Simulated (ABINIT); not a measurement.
# SnS (Fm-3m) in ABINIT: single point with PBE0

Aim: the single point of SnS with PBE0.

All numbers are computed with ABINIT 10.8.3 (patched build); they aren't measurements. Logs are shortened: lines on timing, memory, paths and dates and some standing lists are left out, and cuts for length are marked. The log counts tension as positive stress, the text compression.

## (1) Starting point

Symmetry: Fm-3m, No. 225, cubic system. The conventional cell has a = 5.800 Å, b = 5.800 Å, c = 5.800 Å, α = 90.00°, β = 90.00°, γ = 90.00°. Sn (site symmetry m-3m) is surrounded by 6 S at 2.90 Å. Around S (site symmetry m-3m) lie 6 Sn at 2.90 Å.

Measurements of this composition are mostly on another form, of space group No. 62.

## (2) Single point, PBE0

File run.abi:

```
# Pseudopotentials
pp_dirpath "./"
pseudos "50_Sn_14_2.5_3.0_pbe_n_v1.0.psp8, 16_S_6_1.8_1.9_pbe_n_v1.0.psp8"

# Structure
acell 3*1.0 Angstrom
rprim
     0.0000000000     2.9000000000     2.9000000000
     2.9000000000     0.0000000000     2.9000000000
     2.9000000000     2.9000000000     0.0000000000
ntypat 2
znucl 50 16
natom 2
typat 1 2
xred
     0.5000000000     0.5000000000     0.5000000000
     0.0000000000     0.0000000000     0.0000000000

# Plane-wave basis
ecut 18.0

# k points
kptopt 1
ngkpt 6 6 6
nshiftk 1
shiftk 0.0 0.0 0.0

# Exchange and correlation
ixc 41

# Bands and occupations
nband 12
occopt 1

# SCF cycle
nstep 60
diemac 6.0
toldfe 1.0e-7

# Output
iomode 3
prtwf 0
prtden 0
prteig 0
prtebands 0
enunit 2
```

Potentials or basis: SPMS NC PBE v1.0.

Run with:

```console
$ mpirun --bind-to none -np 8 abinit run.abi > log 2>&1
```

run.abo:

```text
.Version 10.8.3 of ABINIT
 Symmetries : space group Fm -3 m (#225); Bravais cF (face-center cubic)
================================================================================
 Values of the parameters that define the memory need of the present run
     intxc =       0    ionmov =       0      iscf =       7    lmnmax =       6
     lnmax =       6     mgfft =      30  mpssoang =       3    mqgrid =    3001
     natom =       2  nloc_mem =       1    nspden =       1   nspinor =       1
    nsppol =       1      nsym =      48    n1xccc =    2501    ntypat =       2
    occopt =       1   xclevel =       2
       mpw =        1243          nfft =       27000          nkpt =          16
================================================================================
================================================================================

--------------------------------------------------------------------------------
------------- Echo of variables that govern the present computation ------------
--------------------------------------------------------------------------------
 -outvars: echo values of preprocessed input variables --------
            acell      1.8897261259E+00  1.8897261259E+00  1.8897261259E+00 Bohr
              amu      1.18710000E+02  3.20660000E+01
           diemac      6.00000000E+00
             ecut      1.80000000E+01 Hartree
           enunit           2
              ixc          41
                       outvar_i_n : Printing only first  50 k-points.
         kptrlatt        6    0    0      0    6    0      0    0    6
          kptrlen      4.65010879E+01
            natom           2
            nband          12
          nbandhf          10
            ngfft          30      30      30
             nkpt          16
           nkpthf         216
            nstep          60
             nsym          48
           ntypat           2
           prtden           0
        prtebands           0
           prteig           0
            prtwf           0
            rprim      0.0000000000E+00  2.9000000000E+00  2.9000000000E+00
                       2.9000000000E+00  0.0000000000E+00  2.9000000000E+00
                       2.9000000000E+00  2.9000000000E+00  0.0000000000E+00
          spgroup         225
           toldfe      1.00000000E-07 Hartree
            typat      1  2
          usefock           1
           xangst      2.9000000000E+00  2.9000000000E+00  2.9000000000E+00
                       0.0000000000E+00  0.0000000000E+00  0.0000000000E+00
            xcart      5.4802057651E+00  5.4802057651E+00  5.4802057651E+00
                       0.0000000000E+00  0.0000000000E+00  0.0000000000E+00
             xred      5.0000000000E-01  5.0000000000E-01  5.0000000000E-01
                       0.0000000000E+00  0.0000000000E+00  0.0000000000E+00
            znucl       50.00000   16.00000

================================================================================

 chkinp: Checking input parameters for consistency.

================================================================================
== DATASET  1 ==================================================================

--- !DatasetInfo
iteration_state: {dtset: 1, }
dimensions: {natom: 2, nkpt: 16, mband: 12, nsppol: 1, nspinor: 1, nspden: 1, mpw: 1243, }
cutoff_energies: {ecut:  18.0, pawecutdg:  -1.0, }
electrons: {nelect:   2.00000000E+01, charge:   0.00000000E+00, occopt:   1.00000000E+00, tsmear:   1.00000000E-02, }
meta: {optdriver: 0, ionmov: 0, optcell: 0, iscf: 7, paral_kgb: 0, }
...

 Exchange-correlation functional for the present dataset will be:
  PBE0 with alpha=0.25

 Real(R)+Recip(G) space primitive vectors, cartesian coordinates (Bohr,Bohr^-1):
 R(1)=  0.0000000  5.4802058  5.4802058  G(1)= -0.0912374  0.0912375  0.0912375
 R(2)=  5.4802058  0.0000000  5.4802058  G(2)=  0.0912375 -0.0912374  0.0912375
 R(3)=  5.4802058  5.4802058  0.0000000  G(3)=  0.0912375  0.0912375 -0.0912374
 Unit cell volume ucvol=  3.2917026E+02 bohr^3
 Angles (23,13,12)=  6.00000000E+01  6.00000000E+01  6.00000000E+01 degrees

 getcut: wavevector=  0.0000  0.0000  0.0000  ngfft=  30  30  30
         ecut(hartree)=     18.000   => boxcut(ratio)=   2.02904

--- Pseudopotential description ------------------------------------------------
- pspini: atom type   1  psp file is ./50_Sn_14_2.5_3.0_pbe_n_v1.0.psp8
    8   11    2    4       600   0.00000      pspcod,pspxc,lmax,lloc,mmax,r2well
    5.99000000000000    6.50000000000000    0.00000000000000   rchrg,fchrg,qchrg
     nproj     2     2     2
     extension_switch     1

- pspini: atom type   2  psp file is ./16_S_6_1.8_1.9_pbe_n_v1.0.psp8
    8   11    2    4       600   0.00000      pspcod,pspxc,lmax,lloc,mmax,r2well
    5.99000000000000    6.00000000000000    0.00000000000000   rchrg,fchrg,qchrg
     nproj     2     2     2
     extension_switch     1

   8.92260495E+02                                ecore*ucvol(ha*bohr**3)
--------------------------------------------------------------------------------

================================================================================

--- !BeginCycle
iteration_state: {dtset: 1, }
solver: {iscf: 7, nstep: 60, nline: 4, wfoptalg: 0, }
tolerances: {toldfe: 1.00E-07, }
...

     iter   Etot(hartree)      deltaE(h)  residm     vres2
 ETOT  1  -79.215566470642    -7.922E+01 4.206E-02 3.024E+01
 ETOT  2  -81.261504122733    -2.046E+00 1.672E-04 2.418E+01
 ETOT  3  -81.282954556576    -2.145E-02 5.881E-04 9.089E+00
 ETOT  4  -81.282905059234     4.950E-05 4.334E-04 1.073E+01
 ETOT  5  -81.287427920433    -4.523E-03 1.460E-04 3.104E-01
 ETOT  6  -81.286721727206     7.062E-04 1.016E-04 2.824E+00
 ETOT  7  -81.287361763888    -6.400E-04 2.510E-05 1.084E+00
 ETOT  8  -81.287804185458    -4.424E-04 3.096E-05 6.080E-03
 ETOT  9  -81.287864532284    -6.035E-05 1.633E-05 2.340E-02
 ETOT 10  -81.287872948819    -8.417E-06 1.467E-05 8.099E-03
 ETOT 11  -81.287874922590    -1.974E-06 1.362E-05 1.489E-03
 ETOT 12  -81.287875478788    -5.562E-07 1.158E-05 2.464E-06
 ETOT 13  -81.287875396256     8.253E-08 9.660E-06 1.364E-04
 ETOT 14  -81.287875360475     3.578E-08 7.891E-06 4.019E-07

 At SCF step   14, etot is converged :
  for the second time, diff in etot=  3.578E-08 < toldfe=  1.000E-07

 Cartesian components of stress tensor (hartree/bohr^3)
  sigma(1 1)=  5.04043032E-05  sigma(3 2)=  0.00000000E+00
  sigma(2 2)=  5.04043032E-05  sigma(3 1)=  0.00000000E+00
  sigma(3 3)=  5.04043032E-05  sigma(2 1)=  0.00000000E+00

--- !ResultsGS
iteration_state: {dtset: 1, }
comment   : Summary of ground state results
lattice_vectors:
- [  0.0000000,   5.4802058,   5.4802058, ]
- [  5.4802058,   0.0000000,   5.4802058, ]
- [  5.4802058,   5.4802058,   0.0000000, ]
lattice_lengths: [   7.75018,    7.75018,    7.75018, ]
lattice_angles: [ 60.000,  60.000,  60.000, ] # degrees, (23, 13, 12)
lattice_volume:   3.2917026E+02
convergence: {deltae:  3.578E-08, res2:  4.019E-07, residm:  7.891E-06, diffor: null, }
etotal    :  -8.12878754E+01
entropy   :   0.00000000E+00
fermie    :   2.09867618E-01
cartesian_stress_tensor: # hartree/bohr^3
- [  5.04043032E-05,   0.00000000E+00,   0.00000000E+00, ]
- [  0.00000000E+00,   5.04043032E-05,   0.00000000E+00, ]
- [  0.00000000E+00,   0.00000000E+00,   5.04043032E-05, ]
pressure_GPa:  -1.4829E+00
xred      :
- [  5.0000E-01,   5.0000E-01,   5.0000E-01, Sn]
- [  0.0000E+00,   0.0000E+00,   0.0000E+00,  S]
cartesian_forces: # hartree/bohr
- [  4.31841945E-31,  -4.79824383E-32,  -3.35877068E-31, ]
- [ -4.31841945E-31,   4.79824383E-32,   3.35877068E-31, ]
force_length_stats: {min:   5.49184108E-31, max:   5.49184108E-31, mean:   5.49184108E-31, }
...

 Integrated electronic density in atomic spheres:
 ------------------------------------------------
 Atom  Sphere_radius  Integrated_density
    1        2.00000         10.43335676
    2        2.00000          3.82464867
================================================================================

 ----iterations are completed or convergence reached----

 Mean square residual over all n,k,spin=   63.767E-09; max=  78.909E-07
 reduced coordinates (array xred) for    2 atoms
       0.500000000000      0.500000000000      0.500000000000
       0.000000000000      0.000000000000      0.000000000000
 rms dE/dt=  2.4667E-30; max dE/dt=  4.2073E-30; dE/dt below (all hartree)
    1       0.000000000000     -0.000000000000     -0.000000000000
    2       0.000000000000      0.000000000000      0.000000000000

 cartesian coordinates (angstrom) at end:
    1      2.90000000000000     2.90000000000000     2.90000000000000
    2      0.00000000000000     0.00000000000000     0.00000000000000

 cartesian forces (hartree/bohr) at end:
    1      0.00000000000000    -0.00000000000000    -0.00000000000000
    2     -0.00000000000000     0.00000000000000     0.00000000000000
 frms,max,avg= 3.1707159E-31 4.3184194E-31   0.000E+00  0.000E+00  0.000E+00 h/b

 cartesian forces (eV/Angstrom) at end:
    1      0.00000000000000    -0.00000000000000    -0.00000000000000
    2     -0.00000000000000     0.00000000000000     0.00000000000000
 frms,max,avg= 1.6304477E-29 2.2206206E-29   0.000E+00  0.000E+00  0.000E+00 e/A
 length scales=  1.889726125908  1.889726125908  1.889726125908 bohr
              =  1.000000000000  1.000000000000  1.000000000000 angstroms
 Fermi (or HOMO) energy (hartree) =   0.20987   Average Vxc (hartree)=  -0.29698
 Eigenvalues (hartree) for nkpt=  16  k points:
 kpt#   1, nband= 12, wtk=  0.00463, kpt=  0.0000  0.0000  0.0000 (reduced coord)
  -0.62889   -0.62889   -0.62889   -0.62876   -0.62876   -0.38707   -0.00720    0.07861
   0.07861    0.07861    0.41447    0.41447
 prteigrs : prtvol=0 or 1, do not print more k-points.

 Fermi (or HOMO) energy (eV) =   5.71079   Average Vxc (eV)=  -8.08132
 Eigenvalues (   eV  ) for nkpt=  16  k points:
 kpt#   1, nband= 12, wtk=  0.00463, kpt=  0.0000  0.0000  0.0000 (reduced coord)
 -17.11284  -17.11284  -17.11284  -17.10932  -17.10932  -10.53276   -0.19602    2.13909
   2.13909    2.13909   11.27828   11.27828
 prteigrs : prtvol=0 or 1, do not print more k-points.

--- !EnergyTerms
iteration_state     : {dtset: 1, }
comment             : Components of total free energy in Hartree
kinetic             :  3.70282460122657E+01
hartree             :  1.47396522377796E+01
xc                  : -1.86807584096355E+01
Ewald energy        : -5.68757442367044E+01
psp_core            :  2.71063519978490E+00
local_psp           : -4.81027431613341E+01
non_local_psp+x     : -1.21071630026312E+01
total_energy        : -8.12878753604750E+01
...

--- !EnergyTermsDC
iteration_state     : {dtset: 1, }
comment             : '"Double-counting" decomposition of free energy'
band_energy         : -6.78179012228187E+00
Ewald energy        : -5.68757442367044E+01
psp_core            :  2.71063519978490E+00
xc_dc               : -2.03408421481942E+01
total_energy_dc     : -8.12877413073956E+01
...

 Cartesian components of stress tensor (hartree/bohr^3)
  sigma(1 1)=  5.04043032E-05  sigma(3 2)=  0.00000000E+00
  sigma(2 2)=  5.04043032E-05  sigma(3 1)=  0.00000000E+00
  sigma(3 3)=  5.04043032E-05  sigma(2 1)=  0.00000000E+00

-Cartesian components of stress tensor (GPa)         [Pressure= -1.4829E+00 GPa]
- sigma(1 1)=  1.48294580E+00  sigma(3 2)=  0.00000000E+00
- sigma(2 2)=  1.48294580E+00  sigma(3 1)=  0.00000000E+00
- sigma(3 3)=  1.48294580E+00  sigma(2 1)=  0.00000000E+00

== END DATASET(S) ==============================================================
================================================================================

 -outvars: echo values of variables after computation  --------
            acell      1.8897261259E+00  1.8897261259E+00  1.8897261259E+00 Bohr
           etotal     -8.1287875360E+01
            fcart      4.3184194483E-31 -4.7982438314E-32 -3.3587706820E-31
                      -4.3184194483E-31  4.7982438314E-32  3.3587706820E-31
            rprim      0.0000000000E+00  2.9000000000E+00  2.9000000000E+00
                       2.9000000000E+00  0.0000000000E+00  2.9000000000E+00
                       2.9000000000E+00  2.9000000000E+00  0.0000000000E+00
           strten      5.0404303190E-05  5.0404303190E-05  5.0404303190E-05
                       0.0000000000E+00  0.0000000000E+00  0.0000000000E+00
           xangst      2.9000000000E+00  2.9000000000E+00  2.9000000000E+00
                       0.0000000000E+00  0.0000000000E+00  0.0000000000E+00
             xred      5.0000000000E-01  5.0000000000E-01  5.0000000000E-01
                       0.0000000000E+00  0.0000000000E+00  0.0000000000E+00
 Calculation completed.
```

Run time: 10 min. Hardware: 8 MPI ranks of Intel Xeon 6975P-C (Granite Rapids), shared host; peak memory 0.88 GiB.

Results:

```
Free energy                                           : -2211.9558 eV
Pressure                                              : -1.5 GPa
Band gap on the k mesh                                : 0.63 eV, direct
Valence electrons inside the program's atomic spheres : Sn 10.43; S 3.82
```

Caveat: the potentials were made for another functional, which shifts forces and pressure; spin-orbit coupling is left out, which moves the levels of the heavy elements. A k mesh can miss the band edges.
